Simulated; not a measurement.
**Sr3SbN: computed properties**

Level of theory: DFT PBE, scalar-relativistic, plane waves, PAW.

Cutoff 420 eV; k points 8×8×8 on the computed 5-atom cell (Γ-centred); Gaussian smearing, width 0.01 eV; no spin polarisation.

The structure is relaxed at this level of theory with its symmetry kept. Whether it is the stable form of this composition wasn't checked.

```
Sr Sb N
1.0
     5.20658    0.00000    0.00000
     0.00000    5.20658    0.00000
     0.00000    0.00000    5.20658
Sr Sb N
3 1 1
Direct
  0.00000 0.50000 0.50000
  0.50000 0.50000 0.00000
  0.50000 0.00000 0.50000
  0.00000 0.00000 0.00000
  0.50000 0.50000 0.50000
```

```json
{"Space group": "Pm-3m (No. 221)", "Volume per atom": "28.23 Å³", "Formation energy from the elements' standard states (uncorrected)": "-0.924 eV/atom", "Kohn–Sham band gap": "0.29 eV", "Löwdin character of the top 1 eV of the valence band": "N 2p 78 %, unprojected 12 %", "Bader charges (e)": "Sr (3 in the cell) 1.31, Sb (1 in the cell) -1.98, N (1 in the cell) -1.95"}
```

Spin-orbit coupling is left out, which matters for the bands of heavy elements.

Run times: 4 timed runs behind this took 2.9 to 61 s of wall time each, on one thread of Arm Neoverse V2 (where recorded). Among them: PBE single point, 61 s. Some hosts were shared, so the times are rough. The program was a development build.
